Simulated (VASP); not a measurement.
# MnAu: equation of state with PBEsol

Crystal: MnAu.

```xyz
2
Lattice="3.2078 0.0000 0.0000 0.0000 3.2078 0.0000 0.0000 0.0000 3.2078" Properties=species:S:1:pos:R:3 pbc="T T T"
Au    0.0000    0.0000    0.0000
Mn    1.6039    1.6039    1.6039
```

The cell comes from a database or a generator and needn't be the stable form of this composition.

```
Program                : VASP 6.6.1
Task                   : equation of state
Functional             : PBEsol
Potentials or basis    : VASP PAW PBE potentials, release 64 (Au, Mn_pv)
Cutoff                 : 520 eV
k mesh                 : 8 × 8 × 8
Occupations            : fermi-dirac, width 0.05 eV
Spin                   : collinear spin, ferromagnetic start
Starting moments       : [0.0, 4.0] μB
Ladder                 : free
Further INCAR settings : ALGO = Normal; EDIFF = 1e-07; NBANDS = 23
```

```yaml
Equilibrium_volume: 15.63 Å³/atom
Bulk_modulus: 125 GPa
Pressure_derivative_of_the_bulk_modulus: "4.8 (rough: it moves with the points fitted)"
```

Energy against volume, from the lowest point:
```
volume (Å³/atom)  energy (meV/atom)
          15.513               0.00
          15.843               0.70
          16.173               6.57
          16.503              16.85
          16.834              31.01
          17.164              48.65
          17.494              69.48
```

All runs of the series together: 110 s on 1 thread of Intel(R) Xeon(R) 6975P-C (Granite Rapids), on a shared host.

Caveat: the PAW data sets were made with another functional, which shifts forces and pressure a little. The run has no spin-orbit coupling, so splittings on Au are missing.
